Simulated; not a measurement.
## SiC: Hf on a Si site

Method: DFT PBE, scalar-relativistic, plane waves, PAW. Settings: 420 eV cutoff, 2×2×2 k-mesh, shifted by half a step, Gaussian smearing of 0.01 eV, collinear spin in charge +1, -1 alone.

Host crystal, relaxed:

```
Si C
1.0
     3.09194    0.00000    0.00000
    -1.54597    2.67770    0.00000
     0.00000    0.00000    5.07429
Si C
2 2
Direct
  0.33333 0.66667 0.49958
  0.66667 0.33333 0.99958
  0.33333 0.66667 0.87542
  0.66667 0.33333 0.37542
```

Supercell of 48 atoms, rows in host cell vectors: -2 0 -1; 2 2 -1; 0 -2 -1. Atoms relax at the host's cell, keeping the symmetry that the supercell leaves at the site. The cell is small, so energies carry finite-size errors of tenths of an eV. The host's Kohn–Sham gap is 2.31 eV. Atoms are taken from and returned to the elements' standard states. Charged cells are corrected for image charges with the computed static dielectric tensor (mean 10.6) and aligned with the host's potential at far atoms (alignment terms reach 0.71 eV; the program doubts the alignment in some charges, where it is up to 0.71 eV). No band-filling term is added, and the Fermi level counts from the host's valence band top.

Spin-orbit coupling is left out, which matters for the bands and energies of heavy elements. Starting moments were lost in some runs.

Defect: Hf on a Si site set at (0.333, 0.667, 0.500) of the host cell. Before relaxation its nearest neighbours are 3 C at 1.89 Å, 1 C at 1.91 Å.

```json
{"charge": "+1", "E_f at the valence band top (eV)": "2.11", "over the neutral state (eV)": "0.44", "moment (μB)": "1.00", "largest move (Å)": "0.24", "atoms near the site": "3 C at 2.11 Å, 1 C at 2.12 Å"}
{"charge": "0", "E_f at the valence band top (eV)": "1.68", "over the neutral state (eV)": "0.00", "moment (μB)": "0.00", "largest move (Å)": "0.23", "atoms near the site": "3 C at 2.10 Å, 1 C at 2.12 Å"}
{"charge": "-1", "E_f at the valence band top (eV)": "4.25", "over the neutral state (eV)": "2.57", "moment (μB)": "0.00", "largest move (Å)": "0.25", "atoms near the site": "3 C at 2.11 Å, 1 C at 2.14 Å, 1 C at 2.98 Å"}
```

Among the charges computed the stable one is 0 at the valence band top and stays so across the gap. In charge +1, -1 the extra carrier would gain by moving to a band edge of the host, so it isn't bound in the gap. In charge +1, -1 the cell has partly filled bands: a level of the defect may be part filled, the carrier may sit in the host's bands, or levels may cross between the k points, so transitions that involve it are doubtful.

Time and hardware: 7 of the runs behind this (inputs of 2 to 48 atoms) took 1.4 to 40 s of wall time each (median 16 s), on 1 to 4 threads of AMD EPYC 9R14 (Zen 4), where recorded. For example: PBE single point, 2.6 s on 4 threads; PBE relaxation (3 runs), 25 to 40 s each on 4 threads. Launch command of the longest: `dft run input.yaml --threads 4 --pin off --max-ram 6144MiB --backend cpu --events-out ev --progress --plain --runs-dir out`. Each time covers all that its run computed. Some machines were shared with other jobs. The program was a development build.
